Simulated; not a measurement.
# Sr (Im-3m): equation of state

Aim: energy against volume of Sr in PBE, for its equilibrium volume and stiffness.

All numbers are computed with an electronic-structure code; they aren't measurements. Logs are shortened: lines on timing, memory, paths and dates and some standing lists are left out, and cuts for length are marked.

## Step 1: The structure

The structure is cubic, space group Im-3m (No. 229). The conventional cell has a = 4.870 Å, b = 4.870 Å, c = 4.870 Å, α = 90.00°, β = 90.00°, γ = 90.00°. Sr (site symmetry m-3m) is surrounded by 8 Sr at 4.22 Å.

This isn't the form of Sr at room conditions, which is fcc.

## Step 2: Single point, PBE, 54.29 Å³/atom (volume scaled by 0.94)

File input.yaml:

```yaml
crystal:
  lattice:
    - [-2.3852921747, 2.3852921747, 2.3852921747]
    - [2.3852921747, -2.3852921747, 2.3852921747]
    - [2.3852921747, 2.3852921747, -2.3852921747]
  atoms:
    - { symbol: Sr, position: [0.0, 0.0, 0.0] }
hamiltonian:
  xc: pbe
  pseudopotentials: { kind: paw }
kpoints:
  mp_grid: { grid: [8, 8, 8] }
scf:
  occupations: { method: fermi_dirac, width: 0.05 }
output:
  forces: true
  stress: true
  eigenvalues: true
  write_density: true
  write_potential: true
  elf: true
  volumetric_format: npy
```

Potentials or basis: built-in PAW.

Command:

```
$ dft run input.yaml --threads 1 --pin off --max-ram 2560MiB --backend cpu --events-out ev --progress --plain --runs-dir out
```

The log of the run:

```text
Warning: RAYON_NUM_THREADS=1 ignored (pool sized by the plan → 1); use --threads N
Engine: dft, x86_64-unknown-linux-gnu
Pseudopotentials: kind: paw
Pseudopotential: Sr, paw, valence charge 10, recommended cutoff 420 eV (normal), Sr.paw
Functional definition: PBE
  parameter kappa = 0.804
  parameter beta = 0.06672455060314922
  exchange = pbe_x(kappa = kappa, mu = beta*pi^2/3)
  correlation = pbe_c(beta = beta)
Crystal: 1 atoms, lattice volume = 54.286 Å³
Basis set: ecut = 420 eV, 1055 PW (Γ), exchange–correlation on 60×60×60 points (8 copies of the dense FFT grid, shifted against one another)
Bands: 9, of which v1, the nominal top of the filled ones, is band 5 counted from 1 (4 counted from 0)
Symmetry: 48 space group operations
Space group: Im-3m (ITA 229), of the structure as read, at distance tolerance 3.8e-5 Å
k-points: 29 of 512
Non-local potential: Sr, projectors of the file, l = 0: 3, l = 1: 2, l = 2: 2
PAW form: soft (Blöchl's): semilocal exchange-correlation on the pseudo side does not see the compensation charge
PAW one-centre angular grid: Sr, 110 points (default); XC on 64 Gauss nodes
Initial density: superposition of atomic densities (neutral atoms: chi_scale 0, normalization atom), corrected by the library's trained network
Initial wavefunctions: pseudopotential atomic-orbital guess
Functional: x = pbe(κ = 0.804, μ = 0.2195149727645171), c = pbe(β = 0.06672455060314922)
SCF iter   1: F=—  HF=-3544.220625 eV  |F-HF|=—  |Δ(HF+E_count)|=         —  Δρ=8.68e-4  dr2=2.75e-4  ethr=1.77e-3  ⟨swp⟩=7.2  Hψ=2309  notcnv=0
preconditioner: auto → Kerker (q_TF=auto, 2.058 Å⁻¹)  [metal: Δε(μ)=0.062 eV  Ē_g=3.522 eV  σ=0.050 eV  W_gap=0.30  n_scr=12 (ndim 8)  ℏωp=7.1 eV  f_vac=0.000  D(μ)=0.83/eV (n_scr^D=0)]
SCF iter   2: F=—  HF=-3544.221055 eV  |F-HF|=—  |Δ(HF+E_count)|=   4.30e-4  Δρ=4.35e-4  dr2=8.47e-5  ethr=2.75e-6  ⟨swp⟩=3.4  Hψ=781  notcnv=0
SCF iter   3: F=—  HF=-3544.221142 eV  |F-HF|=—  |Δ(HF+E_count)|=   8.67e-5  Δρ=1.23e-4  dr2=8.42e-6  ethr=8.47e-7  ⟨swp⟩=2.9  Hψ=377  notcnv=0
SCF iter   4: F=—  HF=-3544.221146 eV  |F-HF|=—  |Δ(HF+E_count)|=   4.54e-6  Δρ=3.57e-5  dr2=9.33e-7  ethr=8.42e-8  ⟨swp⟩=1.9  Hψ=290  notcnv=0
iter 5 did not close the SCF: its close was put off for the readings that it lacked (scf_convergence_deferred on its scf_iter line)
SCF iter   5: F=-3544.221147 eV  HF=-3544.221147 eV  |F-HF|=8.10e-9  |Δ(HF+E_count)|=   2.41e-7  Δρ=7.35e-6  dr2=2.46e-8  ethr=9.33e-9  ⟨swp⟩=1.9  Hψ=290  notcnv=0
SCF iter   6: F=-3544.221147 eV  HF=-3544.221147 eV  |F-HF|=3.67e-10  |Δ(HF+E_count)|=   1.03e-8  Δρ=1.22e-6  dr2=8.39e-10  ethr=2.46e-10  ⟨swp⟩=6.7  Hψ=1766  notcnv=0
SCF 1 converged in 6 iterations: F = -3544.221147 eV  dr2 = 8.39e-10
SCF converged after 6 iterations
Free energy (F): -3544.221147 eV
Harris-Foulkes:  -3544.221147 eV  (|F-HF|=3.67e-10)
Internal energy: -3544.213555 eV  (E = F + TS)
E sigma→0 (E₀):  -3544.217351 eV
Entropy (-TS):   -0.007591 eV (-7.591 meV/atom)
Fermi energy:    5.141252 eV
--- Per-component energies (eV) ---
  E_band       = -135.112892
  E_kinetic    = 241.555305
  E_local      = -767.220661  (includes V_loc(G=0)·N_el)
  E_nonlocal   = 202.796990
  E_hartree    = 193.887308
  E_xc         = -171.285765
  E_vxc        = -159.331646  (∫ρ·V_xc dr)
  E_paw        = -2694.709283  (= ΣΔE_a)
  E_vpaw       = -40.687858  (= ΣTr[D̂ρ^β])
  E_aug_tail   = -0.000001  (compensation charges beyond the density's cutoff)
  E_ewald      = -549.237448
  E_smearing   = -0.007591  (= −TS)
  E_closure    = -0.000000  (closes the sum)
  Σ components = -3544.221147   (vs F -3544.221147, Δ=0.00e0)
--- Forces (eV/Å), atoms counted from 1 ---
  atom   1  Sr     0.00000000    -0.00000000    -0.00000000
  max |Σ_I F_I| component: 4.77e-31 eV/Å
--- Stress (GPa, compression-positive) ---
       -0.062880      -0.000000      -0.000000
       -0.000000      -0.062880      -0.000000
       -0.000000      -0.000000      -0.062880
  P = ⅓ Tr σ = -0.0629 GPa (-0.629 kbar)
--- Band table (eV; the first three rows and the last of 29) ---
  k-point 0: bands = ["-31.3942", "-13.2796", "-13.2796", "-13.2796", "1.5022", "7.5617", "7.5617", "7.5617", "8.9002"]
  k-point 1: bands = ["-31.3918", "-13.3110", "-13.2899", "-13.2796", "1.7689", "7.3339", "7.3578", "7.8203", "8.6339"]
  k-point 2: bands = ["-31.3860", "-13.3854", "-13.3144", "-13.2797", "2.5086", "6.6177", "6.8837", "8.5712", "8.6518"]
  k-point 28: bands = ["-31.3654", "-13.4283", "-13.4283", "-13.4283", "5.0155", "5.0155", "8.8029", "8.8029", "8.8029"]
```

It took 1 s on 1 thread of Intel Xeon at 2.60GHz (Ice Lake), shared host; peak memory 0.33 GiB.

What came out:

* Free energy: -3544.2211 eV
* Pressure: -0.1 GPa
* Band gap on the k mesh: none (metal or under the smearing width)

Caveat: the cell was measured hot, at 901 K.

## Step 3: Single point, PBE, 55.44 Å³/atom (volume scaled by 0.96)

File input.yaml:

```yaml
crystal:
  lattice:
    - [-2.4020905604, 2.4020905604, 2.4020905604]
    - [2.4020905604, -2.4020905604, 2.4020905604]
    - [2.4020905604, 2.4020905604, -2.4020905604]
  atoms:
    - { symbol: Sr, position: [0.0, 0.0, 0.0] }
hamiltonian:
  xc: pbe
  pseudopotentials: { kind: paw }
kpoints:
  mp_grid: { grid: [8, 8, 8] }
scf:
  occupations: { method: fermi_dirac, width: 0.05 }
output:
  forces: true
  stress: true
  eigenvalues: true
```

Potentials or basis: built-in PAW.

Command:

```
$ dft run input.yaml --threads 1 --pin off --max-ram 2560MiB --backend cpu --events-out ev --progress --plain --runs-dir out
```

The log of the run:

```text
Warning: RAYON_NUM_THREADS=1 ignored (pool sized by the plan → 1); use --threads N
[... 8 set-up lines as earlier in the session ...]
Crystal: 1 atoms, lattice volume = 55.441 Å³
Basis set: ecut = 420 eV, 1061 PW (Γ), exchange–correlation on 60×60×60 points (8 copies of the dense FFT grid, shifted against one another)
Bands: 9, of which v1, the nominal top of the filled ones, is band 5 counted from 1 (4 counted from 0)
[... 2 set-up lines as earlier in the session ...]
k-points: 29 of 512
[... 6 set-up lines as earlier in the session ...]
SCF iter   1: F=—  HF=-3544.219326 eV  |F-HF|=—  |Δ(HF+E_count)|=         —  Δρ=8.27e-4  dr2=2.37e-4  ethr=1.77e-3  ⟨swp⟩=7.3  Hψ=2305  notcnv=0
preconditioner: auto → Kerker (q_TF=auto, 2.051 Å⁻¹)  [metal: Δε(μ)=0.040 eV  Ē_g=3.484 eV  σ=0.050 eV  W_gap=0.19  n_scr=12 (ndim 8)  ℏωp=7.1 eV  f_vac=0.000  D(μ)=0.91/eV (n_scr^D=0)]
SCF iter   2: F=—  HF=-3544.219732 eV  |F-HF|=—  |Δ(HF+E_count)|=   4.06e-4  Δρ=4.04e-4  dr2=6.95e-5  ethr=2.37e-6  ⟨swp⟩=3.4  Hψ=782  notcnv=0
SCF iter   3: F=—  HF=-3544.219820 eV  |F-HF|=—  |Δ(HF+E_count)|=   8.88e-5  Δρ=1.17e-4  dr2=7.60e-6  ethr=6.95e-7  ⟨swp⟩=2.6  Hψ=348  notcnv=0
SCF iter   4: F=—  HF=-3544.219826 eV  |F-HF|=—  |Δ(HF+E_count)|=   5.30e-6  Δρ=3.50e-5  dr2=8.40e-7  ethr=7.60e-8  ⟨swp⟩=1.9  Hψ=291  notcnv=0
iter 5 did not close the SCF: its close was put off for the readings that it lacked (scf_convergence_deferred on its scf_iter line)
SCF iter   5: F=-3544.219826 eV  HF=-3544.219826 eV  |F-HF|=4.21e-9  |Δ(HF+E_count)|=   3.13e-7  Δρ=6.27e-6  dr2=2.35e-8  ethr=8.40e-9  ⟨swp⟩=1.9  Hψ=291  notcnv=0
SCF iter   6: F=-3544.219826 eV  HF=-3544.219826 eV  |F-HF|=1.78e-10  |Δ(HF+E_count)|=   5.43e-9  Δρ=1.03e-6  dr2=7.72e-10  ethr=2.35e-10  ⟨swp⟩=3.6  Hψ=1217  notcnv=0
SCF 1 converged in 6 iterations: F = -3544.219826 eV  dr2 = 7.72e-10
SCF converged after 6 iterations
Free energy (F): -3544.219826 eV
Harris-Foulkes:  -3544.219826 eV  (|F-HF|=1.78e-10)
Internal energy: -3544.211686 eV  (E = F + TS)
E sigma→0 (E₀):  -3544.215756 eV
Entropy (-TS):   -0.008140 eV (-8.140 meV/atom)
Fermi energy:    5.004578 eV
--- Per-component energies (eV) ---
  E_band       = -136.881390
  E_kinetic    = 241.364071
  E_local      = -772.990806  (includes V_loc(G=0)·N_el)
  E_nonlocal   = 202.783657
  E_hartree    = 195.930584
  E_xc         = -171.196355
  E_vxc        = -159.210495  (∫ρ·V_xc dr)
  E_paw        = -2694.706334  (= ΣΔE_a)
  E_vpaw       = -40.689575  (= ΣTr[D̂ρ^β])
  E_aug_tail   = -0.000001  (compensation charges beyond the density's cutoff)
  E_ewald      = -545.396501
  E_smearing   = -0.008140  (= −TS)
  E_closure    = -0.000000  (closes the sum)
  Σ components = -3544.219826   (vs F -3544.219826, Δ=0.00e0)
--- Forces (eV/Å), atoms counted from 1 ---
  atom   1  Sr     0.00000000    -0.00000000    -0.00000000
  max |Σ_I F_I| component: 6.41e-31 eV/Å
--- Stress (GPa, compression-positive) ---
       -0.299454       0.000000       0.000000
       -0.000000      -0.299454      -0.000000
       -0.000000      -0.000000      -0.299454
  P = ⅓ Tr σ = -0.2995 GPa (-2.995 kbar)
--- Band table (eV; the first three rows and the last of 29) ---
  k-point 0: bands = ["-31.5816", "-13.4708", "-13.4708", "-13.4708", "1.3886", "7.3904", "7.3904", "7.3904", "8.7042"]
  k-point 1: bands = ["-31.5794", "-13.4998", "-13.4803", "-13.4708", "1.6501", "7.1680", "7.1908", "7.6426", "8.4447"]
  k-point 2: bands = ["-31.5742", "-13.5688", "-13.5032", "-13.4708", "2.3772", "6.4620", "6.7275", "8.3756", "8.4590"]
  k-point 28: bands = ["-31.5555", "-13.6092", "-13.6092", "-13.6092", "4.8975", "4.8975", "8.5744", "8.5744", "8.5744"]
```

It took 0.84 s on 1 thread of Intel Xeon at 2.60GHz (Ice Lake), shared host; peak memory 0.33 GiB.

Results:

```yaml
Free_energy: -3544.2198 eV
Pressure: -0.3 GPa
Band_gap_on_the_k_mesh: none (metal or under the smearing width)
```

Caveat: the cell was measured hot, at 901 K.

## Step 4: Single point, PBE, 56.60 Å³/atom (volume scaled by 0.98)

Edit input.yaml of step 3 so:

```diff
@@ -2,5 +2,5 @@
   lattice:
-    - [-2.4020905604, 2.4020905604, 2.4020905604]
-    - [2.4020905604, -2.4020905604, 2.4020905604]
-    - [2.4020905604, 2.4020905604, -2.4020905604]
+    - [-2.4186572257, 2.4186572257, 2.4186572257]
+    - [2.4186572257, -2.4186572257, 2.4186572257]
+    - [2.4186572257, 2.4186572257, -2.4186572257]
   atoms:
```

Command:

```
$ dft run input.yaml --threads 1 --pin off --max-ram 2560MiB --backend cpu --events-out ev --progress --plain --runs-dir out
```

Wall time 0.81 s (1 thread of Intel Xeon at 2.60GHz (Ice Lake), shared host); peak memory 0.33 GiB.

It converged, with:

- Free energy: -3544.2169 eV
- Pressure: -0.5 GPa
- Band gap on the k mesh: none (metal or under the smearing width)

Caveat: the cell was measured hot, at 901 K.

## Step 5: Single point, PBE, 57.75 Å³/atom

Edit input.yaml of step 4 so:

```diff
@@ -2,5 +2,5 @@
   lattice:
-    - [-2.4186572257, 2.4186572257, 2.4186572257]
-    - [2.4186572257, -2.4186572257, 2.4186572257]
-    - [2.4186572257, 2.4186572257, -2.4186572257]
+    - [-2.435, 2.435, 2.435]
+    - [2.435, -2.435, 2.435]
+    - [2.435, 2.435, -2.435]
   atoms:
```

Command:

```
$ dft run input.yaml --threads 1 --pin off --max-ram 2560MiB --backend cpu --events-out ev --progress --plain --runs-dir out
```

Wall time 0.86 s (1 thread of Intel Xeon at 2.60GHz (Ice Lake), shared host); peak memory 0.33 GiB.

Results (log left out):

```yaml
Free_energy: -3544.2125 eV
Pressure: -0.7 GPa
Band_gap_on_the_k_mesh: none (metal or under the smearing width)
```

Caveat: the cell was measured hot, at 901 K.

## Step 6: Single point, PBE, 58.91 Å³/atom (volume scaled by 1.02)

Edit input.yaml of step 5 so:

```diff
@@ -2,5 +2,5 @@
   lattice:
-    - [-2.435, 2.435, 2.435]
-    - [2.435, -2.435, 2.435]
-    - [2.435, 2.435, -2.435]
+    - [-2.4511262978, 2.4511262978, 2.4511262978]
+    - [2.4511262978, -2.4511262978, 2.4511262978]
+    - [2.4511262978, 2.4511262978, -2.4511262978]
   atoms:
```

Potentials or basis: built-in PAW.

Command:

```
$ dft run input.yaml --threads 1 --pin off --max-ram 2560MiB --backend cpu --events-out ev --progress --plain --runs-dir out
```

Wall time 0.8 s (1 thread of Intel Xeon at 2.60GHz (Ice Lake), shared host); peak memory 0.34 GiB.

It converged, with:

| Property | Result |
| --- | --- |
| Free energy | -3544.2068 eV |
| Pressure | -0.9 GPa |
| Band gap on the k mesh | none (metal or under the smearing width) |

Caveat: the cell was measured hot, at 901 K.

## Step 7: Single point, PBE, 60.06 Å³/atom (volume scaled by 1.04)

Edit input.yaml of step 6 so:

```diff
@@ -2,5 +2,5 @@
   lattice:
-    - [-2.4511262978, 2.4511262978, 2.4511262978]
-    - [2.4511262978, -2.4511262978, 2.4511262978]
-    - [2.4511262978, 2.4511262978, -2.4511262978]
+    - [-2.4670431483, 2.4670431483, 2.4670431483]
+    - [2.4670431483, -2.4670431483, 2.4670431483]
+    - [2.4670431483, 2.4670431483, -2.4670431483]
   atoms:
```

Command:

```
$ dft run input.yaml --threads 1 --pin off --max-ram 2560MiB --backend cpu --events-out ev --progress --plain --runs-dir out
```

It took 0.88 s on 1 thread of Intel Xeon at 2.60GHz (Ice Lake), shared host; peak memory 0.33 GiB.

It converged, with:

| Property | Result |
| --- | --- |
| Free energy | -3544.2000 eV |
| Pressure | -1.0 GPa |
| Band gap on the k mesh | none (metal or under the smearing width) |

Caveat: the cell was measured hot, at 901 K.

## Step 8: Single point, PBE, 61.22 Å³/atom (volume scaled by 1.06)

Edit input.yaml of step 7 so:

```diff
@@ -2,5 +2,5 @@
   lattice:
-    - [-2.4670431483, 2.4670431483, 2.4670431483]
-    - [2.4670431483, -2.4670431483, 2.4670431483]
-    - [2.4670431483, 2.4670431483, -2.4670431483]
+    - [-2.4827572226, 2.4827572226, 2.4827572226]
+    - [2.4827572226, -2.4827572226, 2.4827572226]
+    - [2.4827572226, 2.4827572226, -2.4827572226]
   atoms:
```

Command:

```
$ dft run input.yaml --threads 1 --pin off --max-ram 2560MiB --backend cpu --events-out ev --progress --plain --runs-dir out
```

It took 0.85 s on 1 thread of Intel Xeon at 2.60GHz (Ice Lake), shared host; peak memory 0.34 GiB.

Results (log left out):

* Free energy: -3544.1921 eV
* Pressure: -1.2 GPa
* Band gap on the k mesh: none (metal or under the smearing width)

Caveat: the cell was measured hot, at 901 K.

## Step 9: Equation of state, PBE

Potentials or basis: built-in PAW.

No new run: the results of the series are fitted here.

Results:

```
Equilibrium volume : 54.00 Å³/atom (rough: see the caveat)
Bulk modulus       : 12.0 GPa (rough)
```

Energy against volume, from the lowest point:
```tsv
volume (Å³/atom)	energy (meV/atom)
54.286	0.00
55.441	1.32
56.596	4.26
57.751	8.64
58.906	14.31
60.061	21.13
61.216	29.00
```

Caveat: the minimum lies near or beyond the end of the volumes run; the cell was measured hot, at 901 K.
